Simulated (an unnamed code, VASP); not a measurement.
Al2O3: VASP beside the unnamed code

The input INCAR:

```
  PREC = Accurate
  ENCUT = 520
  EDIFF = 1E-8
  ISMEAR = -1
  SIGMA = 0.02
  LREAL = Auto
  LASPH = True
  NELM = 100
  ALGO = Fast
  ISIF = 2
  LWAVE = False
  LCHARG = False
  GGA = PE
  LEFG = True
  NBANDS = 64
```

File KPOINTS:

```
regular mesh
0
Gamma
  8 2 5
```

POSCAR

```
Al2O3
1.0
    3.1569519992      0.0000000000      0.0000000000
    0.0000000000     12.0166570100      0.0000000000
   -1.3950799349      0.0000000000      5.0120095946
Al O
8 12
Direct
    0.5802465300      0.8342206100      0.1580589700
    0.8189396900      0.5667866500      0.1780683200
    0.1810603100      0.0667866500      0.3219316800
    0.4197534700      0.3342206100      0.3419410300
    0.5802465300      0.6657793900      0.6580589700
    0.8189396900      0.9332133500      0.6780683200
    0.1810603100      0.4332133500      0.8219316800
    0.4197534700      0.1657793900      0.8419410300
    0.0183460200      0.8737524300      0.0060725300
    0.5963683400      0.6944494300      0.0056646200
    0.6731150300      0.9920651300      0.3098719500
    0.3268849700      0.4920651300      0.1901280500
    0.9816539800      0.3737524300      0.4939274700
    0.4036316600      0.1944494300      0.4943353800
    0.5963683400      0.8055505700      0.5056646200
    0.0183460200      0.6262475700      0.5060725300
    0.6731150300      0.5079348700      0.8098719500
    0.3268849700      0.0079348700      0.6901280500
    0.4036316600      0.3055505700      0.9943353800
    0.9816539800      0.1262475700      0.9939274700
```

Input for the unnamed code:

```yaml
crystal:
  lattice:
    - [3.1569519992, 0.0, 0.0]
    - [0.0, 12.01665701, 0.0]
    - [-1.3950799349, 0.0, 5.0120095946]
  atoms:
    - { symbol: Al, position: [0.58024653, 0.83422061, 0.15805897] }
    - { symbol: Al, position: [0.81893969, 0.56678665, 0.17806832] }
    - { symbol: Al, position: [0.18106031, 0.06678665, 0.32193168] }
    - { symbol: Al, position: [0.41975347, 0.33422061, 0.34194103] }
    - { symbol: Al, position: [0.58024653, 0.66577939, 0.65805897] }
    - { symbol: Al, position: [0.81893969, 0.93321335, 0.67806832] }
    - { symbol: Al, position: [0.18106031, 0.43321335, 0.82193168] }
    - { symbol: Al, position: [0.41975347, 0.16577939, 0.84194103] }
    - { symbol: O, position: [0.01834602, 0.87375243, 0.00607253] }
    - { symbol: O, position: [0.59636834, 0.69444943, 0.00566462] }
    - { symbol: O, position: [0.67311503, 0.99206513, 0.30987195] }
    - { symbol: O, position: [0.32688497, 0.49206513, 0.19012805] }
    - { symbol: O, position: [0.98165398, 0.37375243, 0.49392747] }
    - { symbol: O, position: [0.40363166, 0.19444943, 0.49433538] }
    - { symbol: O, position: [0.59636834, 0.80555057, 0.50566462] }
    - { symbol: O, position: [0.01834602, 0.62624757, 0.50607253] }
    - { symbol: O, position: [0.67311503, 0.50793487, 0.80987195] }
    - { symbol: O, position: [0.32688497, 0.00793487, 0.69012805] }
    - { symbol: O, position: [0.40363166, 0.30555057, 0.99433538] }
    - { symbol: O, position: [0.98165398, 0.12624757, 0.99392747] }
kpoints:
  mp_grid: { grid: [8, 2, 5] }
scf:
  occupations: { method: fermi_dirac, width: 0.02 }
hamiltonian:
  xc: pbe
  pseudopotentials: { kind: paw }
output:
  forces: true
  stress: true
  populations: true
  efg:
    quadrupole_moments_barn: { Al: 0.1466, O: -0.02558 }
    contact_densities: true
```

The cell comes from a database or a generator and needn't be the stable form of this composition.

Alike in both runs: task electric field gradients; functional PBE; k mesh 8 × 2 × 5; occupations fermi-dirac, width 0.02 eV; no spin polarisation.

|  | VASP | unnamed code |
| --- | --- | --- |
| version | VASP 6.6.1 | unnamed code |
| potentials or method | VASP PAW PBE potentials, release 64 (Al, O) | plane-wave PAW, scalar-relativistic |
| plane-wave cutoff (eV) | 520 | 420 |
| valence electrons in the cell | 96 | 96 |

The unnamed code gave:

| Item | Value |
| --- | --- |
| gap on the k mesh at the Fermi level (eV) | 4.46 |
| pressure (GPa) | 7.0 |
| largest component of the traceless stress (GPa) | 0.31 |
| rms of the force components (eV/Å) | 0.052 |
| Vzz of the field gradient on the site that differs most (V/Å²) | -46.4 |

Question: Which values does VASP return?

Answer: gap on the k mesh at the Fermi level (eV): 4.45; pressure (GPa): 6.9; largest component of the traceless stress (GPa): 0.32; rms of the force components (eV/Å): 0.053; Vzz of the field gradient on the site that differs most (V/Å²): -45.0.

Atom by atom the forces differ by 0.005 eV/Å (rms over components).

PBE gaps usually lie below the measured ones, often by a third to a half.

Run times:

- unnamed code: 44 s of wall time on 1 thread of an Arm Neoverse V2, started by `dft run input.yaml --threads 1 --pin off --max-ram 2560MiB --backend cpu --events-out ev --progress --plain --runs-dir out`.

Each run was timed once on a host shared with other jobs, which can slow it. A time includes anything else that the run computed. The unnamed code was a development build. These times show the scale of the cost.
